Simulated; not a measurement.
Crystal: GdP.

```
Gd P
1.0
     0.00000    2.86994    2.86994
     2.86994    0.00000    2.86994
     2.86994    2.86994    0.00000
Gd P
1 1
Direct
  0.00000 0.00000 0.00000
  0.50000 0.50000 0.50000
```

The cell comes from a database or a generator and needn't be the stable form of this composition.

Base run:

```yaml
Program: an electronic-structure code
Functional: PBEsol
Potentials_or_basis: built-in PAW
Cutoff: "420 eV (not typed: the program's choice for these potentials)"
k_mesh: 6 × 6 × 6
Occupations: fermi-dirac, width 0.05 eV
Spin: collinear spin, ferromagnetic start
Starting_moments: "[7.0, 0.0] μB"
Hubbard_terms: Gd f U = 2 eV
```

Its results: band gap on the k mesh none (metal or under the smearing width); pressure -3.5 GPa; net moment 7.00 μB per cell; site moments Gd +6.98; P -0.09 μB.

Question: The run is repeated on the same cell with these changes: functional from PBEsol to PBE; hubbard terms from Gd f U = 2 eV to none; hubbard projectors from ortho-atomic (the default) to none. What comes out?

Answer: Band gap on the k mesh none (metal or under the smearing width); pressure -0.3 GPa; net moment 6.99 μB per cell; site moments Gd +6.94; P -0.08 μB.

Several settings changed at once, so the effect can't be laid on one alone.

Caveats: spin-orbit coupling is left out, which moves the levels of the heavy elements; a cell with one magnetic atom can't hold antiferromagnetic order, which such compounds often take; the magnetic or orbital state may not be the lowest (some runs); the PAW data sets come from PBE, with cores solved anew for the run's functional, which leaves a small shift of forces and pressure (some runs); without U or exact exchange the f levels are misplaced, which can shift volumes (some runs).

Timing: of two timed runs behind this (inputs of 2 atoms), the shorter took 2 s of wall time and the longer 2.9 s, on 2 threads of Arm Neoverse V2. For example: PBE single point, 2 s. Launch command: `dft run input.yaml --threads 2 --pin off --max-ram 5632MiB --backend cpu --events-out ev --progress --plain --runs-dir out`. The hosts were shared, and the program was a development build.
